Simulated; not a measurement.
Crystal: LaCo2As2.

```
La As Co
1.0
    -2.02220    2.02220    5.26000
     2.02220   -2.02220    5.26000
     2.02220    2.02220   -5.26000
La As Co
1 2 2
Direct
  0.00000 0.00000 0.00000
  0.63801 0.63801 0.00000
  0.36199 0.36199 0.00000
  0.25000 0.75000 0.50000
  0.75000 0.25000 0.50000
```

```yaml
Program: an electronic-structure code
Task: single point
Functional: PBE
Potentials_or_basis: built-in PAW
Cutoff: "420 eV (not typed: the program's choice for these potentials)"
k_mesh: 9 × 9 × 9
Occupations: fermi-dirac, width 0.05 eV
Spin: collinear spin, ferromagnetic start
Starting_moments: "[0.0, 0.0, 0.0, 2.0, 2.0] μB"
```

On this cell: pressure 1.3 GPa; largest force 0.078 eV/Å; net moment 1.63 μB per cell; site moments La +0.02; As +0.01; Co +0.79 μB; band gap on the k mesh none (metal or under the smearing width).

The same run follows on a disturbed copy (atoms moved at random, drawn with an rms of 0.05 Å):

```xyz
5
Lattice="-2.0222 2.0222 5.2600 2.0222 -2.0222 5.2600 2.0222 2.0222 -5.2600" Properties=species:S:1:pos:R:3 pbc="T T T"
La    0.0030   -0.0133   -0.0249
As   -0.0120    0.0136    6.6735
As   -0.0504   -0.0495    3.8015
Co    2.0018   -0.0146    2.5782
Co   -0.0295    2.0324    2.6277
```

What changes?

The energy (extrapolated to zero smearing) moves by +7.4 meV/atom; pressure 1.1 GPa; largest force 0.691 eV/Å; net moment 1.64 μB per cell; site moments La +0.02; As +0.01; Co +0.79 μB; band gap on the k mesh none (metal or under the smearing width).

Forces on the atoms (eV/Å):
```
La  -0.171 -0.012  0.005
As  -0.102 -0.311  0.232
As   0.317  0.559 -0.253
Co  -0.188  0.246  0.172
Co   0.144 -0.482 -0.156
```

Stress tensor (GPa, compression positive):
```
0.71 0.00 0.52
0.00 1.86 1.11
0.52 1.11 0.72
```

Run times: of two timed runs behind this (PBE single point; inputs of 5 atoms), the shorter took 28 s of wall time and the longer 5.8 min, on 2 threads of Arm Neoverse V2. Launch command: `dft run input.yaml --threads 2 --pin off --max-ram 5120MiB --backend cpu --events-out ev --progress --plain --runs-dir out`. The hosts were shared, so the times are rough. The program was a development build.
